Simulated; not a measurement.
# Two runs on K

Structure from Materials Project entry mp-10157 (possibly hypothetical), not relaxed further. The listed cell was then made from it by scaling, straining or moving an atom.

First run: DFT, r2SCAN, all-electron PAW with datasets made for the crystal, scalar-relativistic.

Command: `dft run input.yaml --threads 1 --pin off --max-ram 2048MiB --backend cpu --events-out ev --progress --plain --runs-dir out` The run took about 11 s on 1 thread of a shared machine.

```yaml
crystal:
  lattice:
    - [-0.1356749127, 3.3240353616, 3.3240353616]
    - [3.3240353616, -0.1356749127, 3.3240353616]
    - [3.3240353616, 3.3240353616, -0.1356749127]
  atoms:
    - { symbol: K, position: [0.0, 0.0, 0.0] }
kpoints:
  mp_grid: { grid: [11, 11, 11] }
scf:
  occupations: { method: fermi_dirac, width: 0.05 }
hamiltonian:
  xc: r2scan
  pseudopotentials: { kind: all_electron, datasets: crystal }
output:
  forces: true
  stress: true
  eigenvalues: true
  efg: { contact_densities: true }
```

Result: converged; pressure -0.04 GPa; 11 SCF iterations.

The input is then changed:

```diff
@@ -5,11 +5,11 @@
     - [3.3240353616, 3.3240353616, -0.1356749127]
   atoms:
-    - { symbol: K, position: [0.0, 0.0, 0.0] }
+    - { symbol: K, position: [0.0, 0.0, 0.0], spin: 4.0 }
 kpoints:
-  mp_grid: { grid: [11, 11, 11] }
+  mp_grid: { grid: [7, 7, 7] }
 scf:
   occupations: { method: fermi_dirac, width: 0.05 }
 hamiltonian:
-  xc: r2scan
+  xc: lda
   pseudopotentials: { kind: all_electron, datasets: crystal }
 output:
@@ -18,3 +18,5 @@
   eigenvalues: true
   efg: { contact_densities: true }
+magnetization:
+  spin_polarized: true
```

Problem. What does the second run give?

Solution. It converged; pressure -0.60 GPa; moment 0.00 μB; 8 SCF iterations.
